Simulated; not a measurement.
GaN: moving Ga off its site

GaN, F-43m, a = 4.507 Å (as given, not relaxed at this level: -6.5 GPa). This isn't the usual stable structure of the compound. The program: LDA, PAW, 420 eV, Γ-centred 6×6×6 mesh on 8 atoms, Gaussian smearing 0.05 eV; no spin polarisation.

```xyz
8
Lattice="4.5070 0.0000 0.0000 0.0000 -4.5070 0.0000 0.0000 0.0000 -4.5070" Properties=species:S:1:pos:R:3 pbc="T T T"
Ga    0.0000   -2.2535   -2.2535
Ga    2.2535    0.0000   -2.2535
Ga    2.2535   -2.2535    0.0000
Ga    0.0000    0.0000    0.0000
N     3.3803   -3.3803   -3.3803
N     1.1268   -1.1268   -3.3803
N     1.1268   -3.3803   -1.1268
N     3.3803   -1.1268   -1.1268
```

Atom 1 (Ga) moves by x along the unit vector (0.000, 0.000, 1.000), with its periodic images; all else is held. y is the free energy of the cell over the start, F the force along the path summed over the moved atoms. Symmetry makes y even in x.

```tsv
x (Å)	y (meV)	F (eV/Å)
-0.600	2658.6	7.46
-0.360	1055.4	5.55
-0.120	122.7	2.03
0.000	0.0	0.00
0.180	274.2	-3.01
0.240	482.7	-3.93
0.300	744.7	-4.79
0.420	1409.1	-6.22
0.480	?	?
0.540	2218.5	-7.18
```

**Question.** Fit y = c2 x² + c4 x⁴ to the energies of the other rows, give the force constant, and predict energy and force of the missing row.

**Answer.** Least squares on the rows shown. y = 8568.8 x² − 3290.1 x⁴. The force constant is 2 c2 = 17.1 eV/Å², for the cell as given, at -6.5 GPa (for all images moving together, not for a lone atom). The force −dy/dx at the missing row is -6.77 eV/Å (computed -6.77). At x = 0.480 the fit asked for gives 1799.6 meV. The run gave 1799.3 meV, so the fit is 0.3 meV too high, within twice the rms miss on the fitted rows (0.2 meV).

Timing: 10 of the runs behind this (LDA single point; inputs of 8 atoms) took 2.7 to 5.7 s of wall time each (median 2.9 s), on 2 threads of AMD EPYC 9R45 (Zen 5) or Arm Neoverse V1. Launch command: `dft run input.yaml --threads 2 --pin off --max-ram 5120MiB --backend cpu --events-out ev --progress --plain --runs-dir out`. The hosts were shared, so the times are rough. The program was a development build.
